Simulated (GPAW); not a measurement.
TiAl:

```
Ti Al
1.0
     3.17906    0.00000    0.00000
     0.00000    3.17906    0.00000
     0.00000    0.00000    3.17906
Ti Al
1 1
Direct
  0.00000 0.00000 0.00000
  0.50000 0.50000 0.50000
```

The cell comes from a database or a generator and needn't be the stable form of this composition.

```yaml
Program: GPAW 26.7.0
Task: relaxation of cell and atoms
Functional: PBEsol
Dispersion: D3(BJ)
Potentials_or_basis: PAW data sets generated in the run's folder for this functional
Cutoff: 600 eV
Basis: pw
k_mesh: 8 × 8 × 8
Occupations: fermi-dirac, width 0.05 eV
Spin: no spin polarisation
```

At the start: pressure -7.2 GPa; volume 16.06 Å³/atom.

Q: How do energy, volume and symmetry change on relaxing?

A: Over 4 steps the energy falls by 20.7 meV/atom and the volume is 15.09 Å³/atom (-6.1 %); space group Pm-3m (No. 221, to 0.05 Å).

Step by step:
```csv
step,energy change (eV),largest force (eV/Å),pressure (GPa),volume (Å³)
1,0.0000,0.0000,-7.23,32.13
2,-0.0186,0.0000,-5.61,31.63
3,-0.0409,0.0000,0.40,30.08
4,-0.0413,0.0000,-0.02,30.18
```

Final structure:
```cif
data_structure
_symmetry_space_group_name_H-M 'P 1'
_symmetry_Int_Tables_number 1
_cell_length_a 3.1134
_cell_length_b 3.1134
_cell_length_c 3.1134
_cell_angle_alpha 90.000
_cell_angle_beta 90.000
_cell_angle_gamma 90.000
_cell_volume 30.18
loop_
_atom_site_label
_atom_site_type_symbol
_atom_site_fract_x
_atom_site_fract_y
_atom_site_fract_z
_atom_site_occupancy
Ti1 Ti 0.00000 0.00000 0.00000 1
Al1 Al 0.50000 0.50000 0.50000 1
```

Caveat: the real-space grid changes only in steps as the cell moves; pairwise dispersion overbinds metals, which lowers pressure and volume.

Run time: the PBEsol+D3(BJ) cell relaxation behind this (2 atoms in its input) took 48 s on one thread of Intel Xeon Platinum 8259CL (Skylake/Cascade Lake). The host was shared with other jobs, which can slow a run.
